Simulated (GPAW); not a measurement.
# Sn2Ir (Fm-3m) in GPAW: atomic charges with revPBE

Aim: the atomic charges of Sn2Ir with revPBE.

Everything below comes from runs of GPAW 26.7.0. Logs are shortened: lines on timing, memory, paths and dates and some standing lists are left out, and cuts for length are marked. The log counts tension as positive stress, the text compression.

### Step 1. Starting point

It takes space group Fm-3m (No. 225, cubic). Conventional cell: a = 6.338 Å, b = 6.338 Å, c = 6.338 Å, α = 90.00°, β = 90.00°, γ = 90.00°. Ir (site symmetry m-3m) is surrounded by 8 Sn at 2.74 Å. Around Sn (site symmetry -43m) lie 4 Ir at 2.74 Å.

### Step 2. Atomic charges, revPBE

The input, run.py:

```python
import numpy as np
import spglib
from ase import Atoms
from ase.dft.bandgap import bandgap
from ase.io import read, write
from ase.units import Bohr, GPa
from gpaw import GPAW, PW
from gpaw.analyse.hirshfeld import HirshfeldPartitioning

atoms = read('Sn2Ir.cif')
cell, positions, numbers = spglib.find_primitive(
    (atoms.cell[:], atoms.get_scaled_positions(), atoms.numbers), symprec=1e-4)
atoms = Atoms(numbers, cell=cell, scaled_positions=positions, pbc=True)

calc = GPAW(mode=PW(600),
            xc='revPBE',
            kpts={'size': (7, 7, 7), 'gamma': True},
            occupations={'name': 'fermi-dirac', 'width': 0.05},
            nbands=36,
            convergence={'density': 1e-05, 'energy': 1e-05},
            maxiter=50,
            legacy_gpaw=True,
            txt='gpaw.txt')
atoms.calc = calc
energy = atoms.get_potential_energy()
forces = atoms.get_forces()
stress = atoms.get_stress()
calc.write('gs.gpw')
write('result.traj', atoms)
print(f'Energy: {energy:.6f} eV')
print('Forces (eV/A):')
print(forces.round(4))
print('Stress (GPa):', (stress / GPa).round(3))
print('Fermi level:', round(calc.get_fermi_level(), 4), 'eV')
print(f'Gap: {bandgap(calc)[0]:.4f} eV, direct: {bandgap(calc, direct=True)[0]:.4f} eV')

hirshfeld = HirshfeldPartitioning(calc)
print('Hirshfeld charges:', *np.round(hirshfeld.get_charges(), 4))
print('Hirshfeld volume ratios:', *np.round(hirshfeld.get_effective_volume_ratios(), 4))

# fields on the real-space grid
write('density.cube', atoms, data=calc.get_pseudo_density() * Bohr**3)
write('potential.cube', atoms, data=calc.get_electrostatic_potential())
```

The input, Sn2Ir.cif:

```cif
data_Sn2Ir
_cell_length_a 6.33800000
_cell_length_b 6.33800000
_cell_length_c 6.33800000
_cell_angle_alpha 90.00000000
_cell_angle_beta 90.00000000
_cell_angle_gamma 90.00000000
_space_group_name_H-M_alt 'Fm-3m'
_space_group_name_Hall '-F 4 2 3'
_space_group_IT_number 225
loop_
_space_group_symop_operation_xyz
'x,y,z'
'-x,-y,-z'
'-y,x,z'
'y,-x,-z'
'-x,-y,z'
'x,y,-z'
'y,-x,z'
'-y,x,-z'
'x,-y,-z'
'-x,y,z'
'-y,-x,-z'
'y,x,z'
'-x,y,-z'
'x,-y,z'
'y,x,-z'
'-y,-x,z'
'z,x,y'
'-z,-x,-y'
'z,-y,x'
'-z,y,-x'
'z,-x,-y'
'-z,x,y'
'z,y,-x'
'-z,-y,x'
'-z,x,-y'
'z,-x,y'
'-z,-y,-x'
'z,y,x'
'-z,-x,y'
'z,x,-y'
'-z,y,x'
'z,-y,-x'
'y,z,x'
'-y,-z,-x'
'x,z,-y'
'-x,-z,y'
'-y,z,-x'
'y,-z,x'
'-x,z,y'
'x,-z,-y'
'-y,-z,x'
'y,z,-x'
'-x,-z,-y'
'x,z,y'
'y,-z,-x'
'-y,z,x'
'x,-z,y'
'-x,z,-y'
'x,y+1/2,z+1/2'
'-x,-y+1/2,-z+1/2'
[... 63 lines left out ...]
'-z+1/2,-x,-y+1/2'
'z+1/2,-y,x+1/2'
'-z+1/2,y,-x+1/2'
'z+1/2,-x,-y+1/2'
'-z+1/2,x,y+1/2'
'z+1/2,y,-x+1/2'
'-z+1/2,-y,x+1/2'
'-z+1/2,x,-y+1/2'
'z+1/2,-x,y+1/2'
'-z+1/2,-y,-x+1/2'
'z+1/2,y,x+1/2'
'-z+1/2,-x,y+1/2'
'z+1/2,x,-y+1/2'
'-z+1/2,y,x+1/2'
'z+1/2,-y,-x+1/2'
'y+1/2,z,x+1/2'
'-y+1/2,-z,-x+1/2'
'x+1/2,z,-y+1/2'
'-x+1/2,-z,y+1/2'
'-y+1/2,z,-x+1/2'
'y+1/2,-z,x+1/2'
'-x+1/2,z,y+1/2'
'x+1/2,-z,-y+1/2'
'-y+1/2,-z,x+1/2'
'y+1/2,z,-x+1/2'
'-x+1/2,-z,-y+1/2'
'x+1/2,z,y+1/2'
'y+1/2,-z,-x+1/2'
'-y+1/2,z,x+1/2'
'x+1/2,-z,y+1/2'
'-x+1/2,z,-y+1/2'
'x+1/2,y+1/2,z'
'-x+1/2,-y+1/2,-z'
'-y+1/2,x+1/2,z'
'y+1/2,-x+1/2,-z'
'-x+1/2,-y+1/2,z'
'x+1/2,y+1/2,-z'
'y+1/2,-x+1/2,z'
'-y+1/2,x+1/2,-z'
'x+1/2,-y+1/2,-z'
'-x+1/2,y+1/2,z'
'-y+1/2,-x+1/2,-z'
'y+1/2,x+1/2,z'
'-x+1/2,y+1/2,-z'
'x+1/2,-y+1/2,z'
'y+1/2,x+1/2,-z'
'-y+1/2,-x+1/2,z'
'z+1/2,x+1/2,y'
'-z+1/2,-x+1/2,-y'
'z+1/2,-y+1/2,x'
'-z+1/2,y+1/2,-x'
'z+1/2,-x+1/2,-y'
'-z+1/2,x+1/2,y'
'z+1/2,y+1/2,-x'
'-z+1/2,-y+1/2,x'
'-z+1/2,x+1/2,-y'
'z+1/2,-x+1/2,y'
'-z+1/2,-y+1/2,-x'
'z+1/2,y+1/2,x'
'-z+1/2,-x+1/2,y'
'z+1/2,x+1/2,-y'
'-z+1/2,y+1/2,x'
'z+1/2,-y+1/2,-x'
'y+1/2,z+1/2,x'
'-y+1/2,-z+1/2,-x'
'x+1/2,z+1/2,-y'
'-x+1/2,-z+1/2,y'
'-y+1/2,z+1/2,-x'
'y+1/2,-z+1/2,x'
'-x+1/2,z+1/2,y'
'x+1/2,-z+1/2,-y'
'-y+1/2,-z+1/2,x'
'y+1/2,z+1/2,-x'
'-x+1/2,-z+1/2,-y'
'x+1/2,z+1/2,y'
'y+1/2,-z+1/2,-x'
'-y+1/2,z+1/2,x'
'x+1/2,-z+1/2,y'
'-x+1/2,z+1/2,-y'
loop_
_atom_site_label
_atom_site_type_symbol
_atom_site_symmetry_multiplicity
_atom_site_Wyckoff_symbol
_atom_site_fract_x
_atom_site_fract_y
_atom_site_fract_z
_atom_site_occupancy
Ir1 Ir 4 a 0.0000000000 0.0000000000 0.0000000000 1
Sn1 Sn 8 c 0.2500000000 0.2500000000 0.7500000000 1
```

Potentials or basis: the program's PAW data sets (release 1.2.1) made for this functional, pw.

The run is started by

```sh
> OMP_NUM_THREADS=1 python run.py
```

gpaw.txt:

```text
___ ___ ___ _ _ _
 |   |   |_  | | | |
 | | | | | . | | | |
 |__ |  _|___|_____|  26.7.0
 |___|_|

Input parameters:
  convergence: {density: 1e-05,
                energy: 1e-05}
  kpts: {gamma: True,
         size: (7, 7, 7)}
  maxiter: 50
  mode: {ecut: 600.0,
         name: pw}
  nbands: 36
  occupations: {name: fermi-dirac,
                width: 0.05}
  xc: revPBE

System changes: positions, numbers, cell, pbc, initial_charges, initial_magmoms

Initialize ...

species:
  Ir:
    name:    Iridium
    Z:       77.0
    valence: 15
    core:    62
    charge:  0.0  # [|e|]
    compensation charges:
      type: gauss
      rc: 0.40  # [Å]
      lmax: 2
    cutoffs:
      filter: 2.40  # [Å]
      core: 2.36  # [Å]
    projectors
    | kind |    occ | energy [eV] | rcut [Å] |
    |------|--------|-------------|----------|
    |   6s |  2.000 |      -6.230 |    1.296 |
    |   5p |  6.000 |     -54.681 |    1.328 |
    |   6p |  0.000 |      -1.184 |    1.328 |
    |   5d |  7.000 |      -7.116 |    1.286 |
    |    s |        |      20.982 |    1.296 |
    |    d |        |      20.096 |    1.286 |

    Using partial waves for Ir as LCAO basis

  Sn:
    name:    Tin
    Z:       50.0
    valence: 14
    core:    36
    charge:  0.0  # [|e|]
    compensation charges:
      type: gauss
      rc: 0.38  # [Å]
      lmax: 2
    cutoffs:
      filter: 2.23  # [Å]
      core: 2.35  # [Å]
    projectors
    | kind |    occ | energy [eV] | rcut [Å] |
    |------|--------|-------------|----------|
    |   5s |  2.000 |     -10.469 |    1.201 |
    |   5p |  2.000 |      -3.642 |    1.270 |
    |   4d | 10.000 |     -25.826 |    1.185 |
    |    s |        |      16.742 |    1.201 |
    |    p |        |      23.569 |    1.270 |
    |    d |        |       1.385 |    1.185 |

    Using partial waves for Sn as LCAO basis

Reference energy: -820529.058989  # eV

Spin-paired calculation

Convergence criteria:
 Maximum [total energy] change in last 3 cyles: 1e-05 eV / valence electron
 Maximum integral of absolute [dens]ity change: 1e-05 electrons / valence electron
 Maximum integral of absolute [eigenst]ate change: 4e-08 eV^2 / valence electron
 Maximum number of scf [iter]ations: 50
 (Square brackets indicate name in SCF output, whereas a 'c' in
 the SCF output indicates the quantity has converged.)

Symmetries present (total): 48

  ( 1  0  0)  ( 1  0  0)  ( 1  0  0)  ( 1  0  0)  ( 1  0 -1)  ( 1  0 -1)
  ( 1  0 -1)  ( 1 -1  0)  ( 0  1  0)  ( 0  0  1)  ( 1  0  0)  ( 1 -1  0)
  ( 1 -1  0)  ( 1  0 -1)  ( 0  0  1)  ( 0  1  0)  ( 1 -1  0)  ( 1  0  0)

  ( 1  0 -1)  ( 1  0 -1)  ( 1 -1  0)  ( 1 -1  0)  ( 1 -1  0)  ( 1 -1  0)
  ( 0  1 -1)  ( 0  0 -1)  ( 1  0  0)  ( 1  0 -1)  ( 0 -1  1)  ( 0 -1  0)
  ( 0  0 -1)  ( 0  1 -1)  ( 1  0 -1)  ( 1  0  0)  ( 0 -1  0)  ( 0 -1  1)

  ( 0  1  0)  ( 0  1  0)  ( 0  1  0)  ( 0  1  0)  ( 0  1 -1)  ( 0  1 -1)
  ( 1  0  0)  ( 0  1 -1)  ( 0  0  1)  (-1  1  0)  ( 1  0 -1)  ( 0  1  0)
  ( 0  0  1)  (-1  1  0)  ( 1  0  0)  ( 0  1 -1)  ( 0  0 -1)  (-1  1  0)

  ( 0  1 -1)  ( 0  1 -1)  ( 0  0  1)  ( 0  0  1)  ( 0  0  1)  ( 0  0  1)
  ( 0  0 -1)  (-1  1  0)  ( 1  0  0)  ( 0  1  0)  ( 0 -1  1)  (-1  0  1)
  ( 1  0 -1)  ( 0  1  0)  ( 0  1  0)  ( 1  0  0)  (-1  0  1)  ( 0 -1  1)

  ( 0  0 -1)  ( 0  0 -1)  ( 0  0 -1)  ( 0  0 -1)  ( 0 -1  1)  ( 0 -1  1)
  ( 1  0 -1)  ( 0  1 -1)  ( 0 -1  0)  (-1  0  0)  ( 1 -1  0)  ( 0  0  1)
  ( 0  1 -1)  ( 1  0 -1)  (-1  0  0)  ( 0 -1  0)  ( 0 -1  0)  (-1  0  1)

  ( 0 -1  1)  ( 0 -1  1)  ( 0 -1  0)  ( 0 -1  0)  ( 0 -1  0)  ( 0 -1  0)
  ( 0 -1  0)  (-1  0  1)  ( 1 -1  0)  ( 0  0 -1)  ( 0 -1  1)  (-1  0  0)
  ( 1 -1  0)  ( 0  0  1)  ( 0 -1  1)  (-1  0  0)  ( 1 -1  0)  ( 0  0 -1)

  (-1  1  0)  (-1  1  0)  (-1  1  0)  (-1  1  0)  (-1  0  1)  (-1  0  1)
  ( 0  1  0)  ( 0  1 -1)  (-1  0  1)  (-1  0  0)  ( 0  0  1)  ( 0 -1  1)
  ( 0  1 -1)  ( 0  1  0)  (-1  0  0)  (-1  0  1)  ( 0 -1  1)  ( 0  0  1)

  (-1  0  1)  (-1  0  1)  (-1  0  0)  (-1  0  0)  (-1  0  0)  (-1  0  0)
  (-1  1  0)  (-1  0  0)  ( 0  0 -1)  ( 0 -1  0)  (-1  1  0)  (-1  0  1)
  (-1  0  0)  (-1  1  0)  ( 0 -1  0)  ( 0  0 -1)  (-1  0  1)  (-1  1  0)

343 k-points: 7 x 7 x 7 Monkhorst-Pack grid
20 k-points in the irreducible part of the Brillouin zone
       k-points in crystal coordinates                weights
   0:     0.00000000    0.00000000    0.00000000          1/343
   1:     0.14285714    0.14285714    0.00000000          6/343
   2:     0.14285714    0.14285714    0.14285714          8/343
   3:     0.28571429    0.14285714    0.14285714         12/343
   4:     0.28571429    0.28571429    0.00000000          6/343
   5:     0.28571429    0.28571429    0.14285714         24/343
   6:     0.28571429    0.28571429    0.28571429          8/343
   7:     0.42857143   -0.28571429   -0.28571429         12/343
   8:     0.42857143    0.28571429   -0.42857143         48/343
   9:     0.42857143    0.28571429   -0.28571429         24/343
          ...
  19:     0.42857143    0.42857143    0.42857143          8/343

Wave functions: Plane wave expansion
  Cutoff energy: 600.000 eV
  Number of coefficients (min, max): 2109, 2141
  Pulay-stress correction: 0.000000 eV/Ang^3 (de/decut=0.000000)
  Using FFTW library
  ScaLapack parameters: grid=1x1, blocksize=None
  Wavefunction extrapolation:
    Improved wavefunction reuse through dual PAW basis

Occupation numbers: Fermi-Dirac:
  width: 0.0500  # eV

Eigensolver
   Davidson(niter=2)

Densities:
  Coarse grid: 27*27*27 grid
  Fine grid: 54*54*54 grid
  Total Charge: 0.000000

Density mixing:
  Method: separate
  Backend: msr1
  Linear mixing parameter: 0.05
  old densities: 10
  Width of damping distribution: 1.1
  Damping of long wavelength oscillations: 20

Hamiltonian:
  XC and Coulomb potentials evaluated on a 54*54*54 grid
  Using the revPBE Exchange-Correlation functional
  External potential:
    NoExternalPotential

XC parameters: revPBE with 2 nearest neighbor stencil

Number of atoms: 3
Number of atomic orbitals: 30
Number of bands in calculation: 36
Number of valence electrons: 43
Bands to converge: occupied

... initialized

Initializing position-dependent things.

Density initialized from atomic densities
Creating initial wave functions:
  30 bands from LCAO basis set
  6 bands from random numbers

                      Sn

            Sn

       Ir

Atomic positions and initial magnetic moments

Positions:
   0 Ir     0.000000    0.000000    0.000000    ( 0.0000,  0.0000,  0.0000)
   1 Sn     4.753500    4.753500    4.753500    ( 0.0000,  0.0000,  0.0000)
   2 Sn     1.584500    1.584500    1.584500    ( 0.0000,  0.0000,  0.0000)

Unit cell:
           periodic     x           y           z      points  spacing
  1. axis:    yes    0.000000    3.169000    3.169000    27     0.1355
  2. axis:    yes    3.169000    0.000000    3.169000    27     0.1355
  3. axis:    yes    3.169000    3.169000    0.000000    27     0.1355

  Lengths:   4.481643   4.481643   4.481643
  Angles:   60.000000  60.000000  60.000000

Effective grid spacing dv^(1/3) = 0.1479

iter:   1   -17.842216
iter:   2   -17.617186   -1.37  -1.32
iter:   3   -17.180460   -2.00  -1.36
iter:   4   -17.161927   -2.46  -1.73
iter:   5   -17.160867   -3.08  -2.43
iter:   6   -17.160119   -3.84  -2.77
iter:   7   -17.160007   -4.67  -3.17
iter:   8   -17.159962c  -5.90  -3.40
iter:   9   -17.159938c  -5.65  -3.72
iter:  10   -17.159938c  -6.59  -3.90
iter:  11   -17.159938c  -8.32c -5.14c

Converged after 11 iterations.

Dipole moment: (0.000000, 0.000000, 0.000000) |e|*Ang

Energy contributions relative to reference atoms: (reference = -820529.058989)

Kinetic:        +25.655312
Potential:      -21.299825
External:        +0.000000
XC:             -21.195541
Entropy (-ST):   -0.006648
Local:           -0.316560
SIC:             +0.000000
--------------------------
Free energy:    -17.163261
Extrapolated:   -17.159938

Showing only first 2 kpts
 Kpt  Band  Eigenvalues  Occupancy
  0    19      7.29235    2.00000
  0    20     13.00328    0.00000
  0    21     13.00328    0.00000
  0    22     13.00328    0.00000

  1    19      8.47754    2.00000
  1    20     10.80276    0.00000
  1    21     10.90668    0.00000
  1    22     10.90668    0.00000

Fermi level: 9.37693

No gap
No difference between direct/indirect transitions

Forces in eV/Ang:
  0 Ir   -0.00000    0.00000    0.00000
  1 Sn    0.00000   -0.00000   -0.00000
  2 Sn   -0.00000    0.00000    0.00000

Stress tensor:
    -0.039730    -0.000000     0.000000
    -0.000000    -0.039730     0.000000
     0.000000     0.000000    -0.039730
Writing to gs.gpw (mode='')

Initializing position-dependent things.
```

Wall time 43 s (1 thread of Intel Xeon 6975P-C (Granite Rapids), shared host); peak memory 0.41 GiB.

What came out:

- Free energy: -17.1633 eV
- Pressure: 6.4 GPa
- Band gap on the k mesh: none (metal or under the smearing width)
- Hirshfeld charges: Ir -0.31; Sn +0.15 e

The run has no spin-orbit coupling, so splittings on Ir are missing.
